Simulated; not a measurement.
# GaAs with an As vacancy: Gradients around a point defect

Defect: an As vacancy, cell charge +1, 53 atoms; a supercell of GaAs (zinc blende type, F-43m) built from a COD entry, with the ions relaxed around the defect (PBE).

```xyz
53
Lattice="0.0000 8.4805 8.4805 8.4805 0.0000 8.4805 8.4805 8.4805 0.0000" Properties=species:S:1:pos:R:3 pbc="T T T"
Ga    0.0395    0.0395    0.0395
Ga    2.7874    2.7874    0.0395
Ga    5.6537    5.6537   -0.0164
Ga    2.7874    0.0395    2.7874
Ga    5.6661    2.8258    2.8258
Ga    8.4816    5.6413    2.8258
Ga    5.6537   -0.0164    5.6537
Ga    8.4816    2.8258    5.6413
Ga   11.3238    5.6537    5.6537
Ga    0.0395    2.7874    2.7874
Ga    2.8258    5.6661    2.8258
Ga    5.6413    8.4816    2.8258
Ga    2.8258    2.8258    5.6661
Ga    5.6537    5.6537    5.6537
Ga    8.4816    8.4816    5.6661
Ga    5.6413    2.8258    8.4816
Ga    8.4816    5.6661    8.4816
Ga   11.3026    8.4853    8.4853
Ga   -0.0164    5.6537    5.6537
Ga    2.8258    8.4816    5.6413
Ga    5.6537   11.3238    5.6537
Ga    2.8258    5.6413    8.4816
Ga    5.6661    8.4816    8.4816
Ga    8.4853   11.3026    8.4853
Ga    5.6537    5.6537   11.3238
Ga    8.4853    8.4853   11.3026
Ga   11.3026   11.3026   11.3026
As    4.2224    4.2224    1.4280
As    7.0850    7.0850    1.4280
As    4.2224    1.4280    4.2224
As    7.0644    4.2430    4.2430
As    9.8794    7.0850    4.2224
As    7.0850    1.4280    7.0850
As    9.8794    4.2224    7.0850
As   12.7149    7.0731    7.0731
As    1.4280    4.2224    4.2224
As    4.2430    7.0644    4.2430
As    7.0850    9.8794    4.2224
As    4.2430    4.2430    7.0644
As    7.0644    7.0644    7.0644
As    9.8940    9.8940    7.0697
As    7.0850    4.2224    9.8794
As    9.8940    7.0697    9.8940
As   12.7182    9.8940    9.8940
As    1.4280    7.0850    7.0850
As    4.2224    9.8794    7.0850
As    7.0731   12.7149    7.0731
As    4.2224    7.0850    9.8794
As    7.0697    9.8940    9.8940
As    9.8940   12.7182    9.8940
As    7.0731    7.0731   12.7149
As    9.8940    9.8940   12.7182
As   12.7149   12.7149   12.7149
```

Atom numbers follow the list; atoms alike are taken as one site, whose name carries the number of the first.

The vacancy sits at fractional position (0.0833, 0.0833, 0.0833).

Method: Kohn–Sham DFT, PBE, plane waves and PAW, scalar-relativistic, collinear spin, 420 eV cutoff, Γ-centred 2×2×2 k-points, Fermi–Dirac smearing 0.01 eV, cell charge +1. Start moments as typed (μB): 0.5 0.5 0 0.5 0 0 0 0 0 0.5 0 0 0 0 0 0 0 0 0 0 0 0 0 0 0 0 0 0 0 0 0 0 0 0 0 0 0 0 0 0 0 0 0 0 0 0 0 0 0 0 0 0 0 by atom.

V_zz is the principal component of the electric field gradient with the largest magnitude, η = (V_xx − V_yy)/V_zz and C_Q = eQV_zz/h.

Moments used: Q(69Ga) = 171.0 mb; Q(75As) = 311.0 mb.

(1) What gradients do the nuclei at and around the defect feel?

Answers

(1) The start moments die out, and the cell ends without spin.

```tsv
site	atoms alike	distance (Å)	to the next image (Å)	V_zz (10²¹ V/m²)	η	C_Q (MHz)
Ga1	4	2.38	10.14	11.24	0.00	46.5
As28	12	3.97	8.02	6.27	0.05	47.1
Ga5	12	4.70	8.36	0.48	0.68	1.97
As41	6	5.66	8.94	0.26	0.21	1.98
Ga3	6	6.16	6.16	-1.88	0.90	-7.75
As31	4	6.92	6.92	-0.51	0.00	-3.87
As35	4	6.92	6.92	-0.95	0.00	-7.16
Ga14	1	7.34	7.34	0.00	–	0
Ga18	4	7.35	7.35	0.39	0.00	1.62
```

In the pure host every site is cubic and has no gradient, so all of these come from the defect and its images.

The defect repeats with the cell of 53 atoms, so it feels its images. Ga3, As31, As35, Ga14 and Ga18 lie about as near to a second image as to the first, so V_zz and η there (zeros too) aren't those beside a lone defect. The gap on the mesh is only 0.22 eV, so the electronic state itself may be unsound. A uniform background compensates the cell's charge. With a gap of 0.2 eV on this mesh, small gradients can still move by 0.1 × 10²¹ V/m² or more as the k-mesh gets denser.  Where η is near 1 the sign of V_zz means little.

Run time: the run behind this (53 atoms in its input) needed 3.9 min of wall time on 4 threads of Intel Xeon Platinum 8375C (Ice Lake), with a peak memory of 7.6 GiB. Command: `dft run input.yaml --threads 4 --pin off --max-ram 10240MiB --backend cpu --events-out ev --progress --plain --runs-dir out`. The machine was shared with other jobs. The program was a development build.
